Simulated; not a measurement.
BeSe:

```
Se Be
1.0
     0.00000    2.53500    2.53500
     2.53500    0.00000    2.53500
     2.53500    2.53500    0.00000
Se Be
1 1
Direct
  0.75000 0.75000 0.75000
  0.00000 0.00000 0.00000
```

Base run:

```yaml
Program: an electronic-structure code
Functional: r2SCAN
Potentials_or_basis: built-in PAW
Cutoff: "500 eV (not typed: the program's choice for these potentials)"
k_mesh: 9 × 9 × 9
Occupations: fermi-dirac, width 0.05 eV
Spin: no spin polarisation
```

Its results: band gap on the k mesh 3.09 eV, indirect (least direct gap 5.47 eV); pressure 4.8 GPa.

After a change of settings the same cell gave: band gap on the k mesh 2.47 eV, indirect (least direct gap 4.49 eV); pressure 0.6 GPa. Which change was it?
A. functional from r2SCAN to PBE; cutoff from 500 eV (not typed: the program's choice for these potentials) to 420 eV (not typed: the program's choice for these potentials)
B. functional from r2SCAN to LDA; cutoff from 500 eV (not typed: the program's choice for these potentials) to 420 eV (not typed: the program's choice for these potentials)
C. functional from r2SCAN to PBEsol; cutoff from 500 eV (not typed: the program's choice for these potentials) to 420 eV (not typed: the program's choice for these potentials)

B.

r2SCAN gives the wider gap, since meta-GGAs in the generalised Kohn-Sham scheme recover part of the derivative discontinuity.

Caveats: the k mesh misses the band edges, so the gap on the mesh is wider than the one along the path; the PAW data sets come from PBE, with cores solved anew for the run's functional, which leaves a small shift of forces and pressure.

Wall-clock times with 2 atoms in the input: PBEsol band structure, 2.9 s on 2 threads; PBE band structure, 3 s on one thread; LDA band structure, 3.7 s on one thread; r2SCAN band structure, 4.9 s on 2 threads. They ran on Arm Neoverse V1 or Intel Xeon at 2.3 GHz. The times give a sense of scale, and aren't a controlled comparison. The hosts were shared with other jobs. The program was a development build.
